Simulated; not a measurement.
RbSb2 (C2/m) from a database structure, relaxed with r2SCAN. Space group C2/m (No. 12), monoclinic; conventional cell a = 14.071 Å, b = 4.202 Å, c = 8.714 Å, β = 105.2°, 41.43 Å³ an atom. Rb is surrounded by 9 Sb at 3.83–4.40 Å; Sb is surrounded by 2 Sb at 2.84 Å and 5 Rb at 3.83–3.90 Å; Sb is surrounded by 3 Sb at 2.84–2.86 Å and 4 Rb at 3.94–4.40 Å.

The axes x, y and z are those of this cell:
```xyz
6
Lattice="7.0353 -2.1008 0.0146 7.0353 2.1008 0.0146 -2.2981 0.0000 8.4051" Properties=species:S:1:pos:R:3 pbc="T T T"
Rb   11.0775    0.0000    2.5667
Rb    0.6950    0.0000    5.8677
Sb    7.2497    0.0000    2.6363
Sb   10.6786    0.0000    7.5143
Sb    1.0939    0.0000    0.9200
Sb    4.5229    0.0000    5.7980
```

Unstrained: With PBE the valence top lies at Y₂ and the conduction bottom at A, 0.301 eV higher; the smallest vertical gap, at Y₂, is 0.709 eV. r2SCAN gives an indirect gap of 0.601 eV, from Y₂ to A; the least direct gap is 0.938 eV at Y₂. With HSE06 the valence top lies at Y₂ and the conduction bottom at A, 0.846 eV higher; the smallest vertical gap, at Y₂, is 1.226 eV. Meshes: PBE 6×6×4, r2SCAN 6×6×4, HSE06 4×4×2. Strains are changes of length per length, and xy shears are angles. After each strain the atoms were relaxed again with r2SCAN in this cell and within any symmetry left, so distortions that break it or need a larger cell weren't tested; points keep the names that they have in the unstrained zone. Calculated for a static, non-magnetic cell.

(1) Estimate what isotropic -1.33 % on every length does to the gap.

(2) For epitaxial -2.47 % in the xy plane, how far does the free direction move, and what happens to the gap?

(3) Estimate what xy shear, engineering strain (angle) +0.32 % does to the gap.

Answers

(1) PBE: the gap goes from 0.301 to 0.372 eV (+0.072 eV). r2SCAN: the gap goes from 0.601 to 0.680 eV (+0.079 eV). HSE06: the gap goes from 0.846 to 0.925 eV (+0.079 eV). The r2SCAN energy rises by 3.7 meV an atom.

(2) The normal strain at zero normal stress is +1.79 %, 0.72 of the in-plane strain with the sign turned. PBE: the gap goes from 0.301 to 0.453 eV (+0.152 eV); the edges go from Y₂ → A to Y₂ → Γ–C (0.62). r2SCAN: the gap goes from 0.601 to 0.683 eV (+0.082 eV); the edges go from Y₂ → A to Y₂ → Γ–C (0.62). HSE06: the gap goes from 0.846 to 0.935 eV (+0.089 eV); the edges go from Y₂ → A to Y₂ → Γ–C (0.62).

(3) PBE: the gap goes from 0.301 to 0.301 eV (0.000 eV). r2SCAN: the gap goes from 0.601 to 0.601 eV (0.000 eV). The r2SCAN energy rises by 0.0 meV an atom.

No spin-orbit coupling is included; it can move band edges with weight on the heavy atoms by tenths of an eV.

Where an edge lies off the special points, it is a point of the mesh or the k point where a search put PBE's edge or least direct gap, reused for the other functionals, whose own edges may lie a little apart.

The meshes of the hybrids are coarse, so their gaps aren't converged to the digits shown.

Wall time of the runs with 6 atoms in the input: PBE single point (4 runs), 11 to 17 s each; r2SCAN single point (4 runs), 25 to 40 s each; HSE06 single point (3 runs), 3.2 to 3.5 min each. They ran on 4 threads of Arm Neoverse V1. Launch command: `dft run input.yaml --threads 4 --pin off --max-ram 4608MiB --backend cpu --events-out ev --progress --plain --runs-dir out`. This isn't a like-for-like benchmark. The hosts were shared, and the program was a development build.
